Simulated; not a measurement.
**A relaxed cell of ZnIn₂S₄ against its rivals**

Atoms and cell were relaxed at zero pressure (2.0 % in volume from the start). The relaxed cell:

```yaml
crystal:
  lattice:
    - [3.92361, 0.00000, 0.00000]
    - [-1.96180, 3.39794, 0.00000]
    - [0.00000, 0.00000, 25.37969]
  atoms:
    - { symbol: In, position: [0.33333, 0.66667, 0.09789] }
    - { symbol: In, position: [0.66667, 0.33333, 0.59789] }
    - { symbol: Zn, position: [0.00000, 0.00000, 0.41118] }
    - { symbol: Zn, position: [0.00000, 0.00000, 0.91118] }
    - { symbol: In, position: [0.66667, 0.33333, 0.25599] }
    - { symbol: In, position: [0.33333, 0.66667, 0.75599] }
    - { symbol: S, position: [0.66667, 0.33333, 0.43031] }
    - { symbol: S, position: [0.33333, 0.66667, 0.93031] }
    - { symbol: S, position: [0.00000, 0.00000, 0.05507] }
    - { symbol: S, position: [0.00000, 0.00000, 0.55507] }
    - { symbol: S, position: [0.33333, 0.66667, 0.19474] }
    - { symbol: S, position: [0.66667, 0.33333, 0.69474] }
    - { symbol: S, position: [0.00000, 0.00000, 0.30531] }
    - { symbol: S, position: [0.00000, 0.00000, 0.80531] }
```

Space group P6_3mc (No. 186); conventional cell a = 3.924 Å, b = 3.924 Å, c = 25.380 Å, α = 90.00°, β = 90.00°, γ = 120.00°.

All energies were calculated with an electronic-structure code (PBE; 420 eV; 10×10×2 Γ-centred mesh; fermi-dirac occupations of width 0.100 eV). Spin: none; no U, no spin-orbit coupling.

Where does it lie against the elements?

-0.578 eV an atom at 0 K against the elements' lowest computed crystals and the free molecules of gases, with no empirical correction.

Does it lie on the convex hull?

Among the phases that we computed and relaxed alike, the lowest mixture with other formulas is 71 % In$_{2}$S$_{3}$ + 29 % ZnS (shares of atoms). The cell lies 57 meV an atom above it, so it would gain by splitting into them.

The start was: a database entry at a slightly scaled volume.

Caveats: differences under 20 meV an atom lie within the error of meshes and cutoff; the relaxation keeps the start's symmetry, so a distorted cell may lie lower; no dispersion correction, which matters between weakly bound layers.

Cost: the run behind this (14 atoms in its input) needed 5.2 min of wall time on 2 threads (processor not recorded). Command: `dft run input.yaml --threads 2 --pin off --max-ram 2560MiB --backend cpu --events-out ev --progress --plain --runs-dir out`. The program was a development build.
